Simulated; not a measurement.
## KMnF₃, one cell by several methods

```xyz
5
Lattice="4.1869 0.0000 0.0000 0.0000 4.1869 0.0000 0.0000 0.0000 4.1869" Properties=species:S:1:pos:R:3 pbc="T T T"
K     2.0934    2.0934    2.0934
Mn    0.0000    0.0000    0.0000
F     2.0934    0.0000    0.0000
F     0.0000    2.0934    0.0000
F     0.0000    0.0000    2.0934
```

Atom numbers follow the list: K1, Mn2, F3, F4, F5.

The conventional cell has a = 4.187 Å, b = 4.187 Å, c = 4.187 Å, α = 90.00°, β = 90.00°, γ = 90.00°. K (atom 1) has 12 F at 2.96 Å as nearest neighbours. Around Mn (atom 2) lie 6 F at 2.09 Å. Around F (atom 3) lie 2 Mn at 2.09 Å.

The cell is a measured one (Crystallography Open Database entry 2102561); the temperature and pressure of the measurement aren't taken into account, and nothing was relaxed.

Semilocal functionals without U often leave such compounds metallic or with too small a gap, and the real magnetic order may differ.

Other magnetic orders may lie lower; this is the state that the run reached.

All numbers are computed: DFT, PBE, PAW with the program's default frozen-core files, scalar-relativistic; DFT, PBE, all-electron PAW with datasets made for the crystal, scalar-relativistic; DFT, PBE, all-electron LAPW, scalar-relativistic.

For PAW: a Γ-centred 7×7×7 k mesh, Fermi–Dirac smearing of 0.05 eV, cutoff 420 eV, spin-polarised from start moments Mn2 4 μB. The crystal-made all-electron datasets (AE datasets) take a cutoff of 400 eV at this cell. LAPW targets a basis error of 1 meV/atom. The runs share mesh, smearing and spin set-up. Plane-wave (PAW) pressures include the program's estimate of the Pulay term.

Stress and pressure are positive in compression.

Levels count from the top of the valence band.

| quantity | PAW | AE datasets | LAPW |
| --- | --- | --- | --- |
| pressure (GPa) | 3.20 | 3.21 | 3.22 |
| band gap (eV) | 1.241 | 1.234 | 1.234 |
| moment of the cell (μB) | 5.000 | 5.000 | 5.000 |
| highest filled spin-up level at R (eV) | 0.000 | 0.000 | 0.000 |
| lowest empty spin-up level at R (eV) | 4.998 | 4.994 | 4.994 |
| highest filled spin-up level at M (eV) | 0.000 | 0.000 | 0.000 |
| lowest empty spin-up level at M (eV) | 5.163 | 5.161 | 5.161 |
| highest filled spin-up level at X (eV) | -1.098 | -1.099 | -1.099 |
| lowest empty spin-up level at X (eV) | 4.252 | 4.248 | 4.248 |
| field gradient Vzz at F3 (10²¹ V/m²) | 6.26 | 6.21 | – |

Time and hardware: 3 timed runs behind this (inputs of 5 atoms) needed 24 to 45 s of wall time each, on 2 threads (processor not recorded). The program was a development build.
